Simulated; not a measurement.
Calculated ⁸⁷Sr nuclear quadrupole resonance for Sr2CaTeO6

Cell: an entry of the Crystallography Open Database (COD), its atoms then relaxed with r2SCAN in this cell.

Space group P2_1/c (No. 14); a = 5.7992, b = 5.8376, c = 10.0416 Å, β = 125.08°.

| site | Wyckoff | site symmetry | x | y | z |
| --- | --- | --- | --- | --- | --- |
| Sr | 4e | 1 | 0.2577 | 0.4648 | 0.7500 |
| Ca | 2c | -1 | 0.0000 | 0.5000 | 0.0000 |
| Te | 2b | -1 | 0.5000 | 0.0000 | 0.0000 |
| O9 | 4e | 1 | 0.3545 | 0.2664 | 0.0428 |
| O13 | 4e | 1 | 0.2735 | 0.8069 | 0.0381 |
| O17 | 4e | 1 | 0.1960 | 0.0217 | 0.7722 |

One atom of each set is listed.

Computed with an electronic-structure code: DFT, r2SCAN, plane waves and PAW, scalar-relativistic, 500 eV cutoff, Γ-centred 5×4×3 k-points, Fermi–Dirac smearing 0.02 eV.

⁸⁷Sr: I = 9/2, Q = 305.0 mb (year-2017 value). Static lattice, zero field.

(1) The simulated lines lie at 2.65, 2.80, 4.15, 5.45, 5.65 MHz. What are |C_Q|, η and |V_zz| at Sr?

Results:

(1) For I = 9/2 and η = 0 the lines are |C_Q|/24 times 1, 2, 3 and 4; η shifts the lowest up most. At large η the states mix, and weaker lines appear at sums of the main ones; lines under 5 % of the strongest are left out. Here |C_Q| = 34.4 MHz, η = 0.41 and |V_zz| = 4.66 × 10²¹ V/m². The calculation gives V_zz negative; the lines don't show the sign. The site has 8 O at 2.53–2.91 Å; also 2 O at 3.29–3.32 Å.

Without spin–orbit coupling (the program notes it for Sr) the gradients can shift by some per cent, and by up to a factor of two, as the program warns.

The relaxation (6 steps) took 2.2 min of wall time (8.8 min of CPU time) and 2.3 GiB at its peak, on 4 threads of Arm Neoverse V2 (aarch64; 8 cores open to the job, memory cap 8.0 GiB, no GPU), a shared host with a load of 0.4 a core.
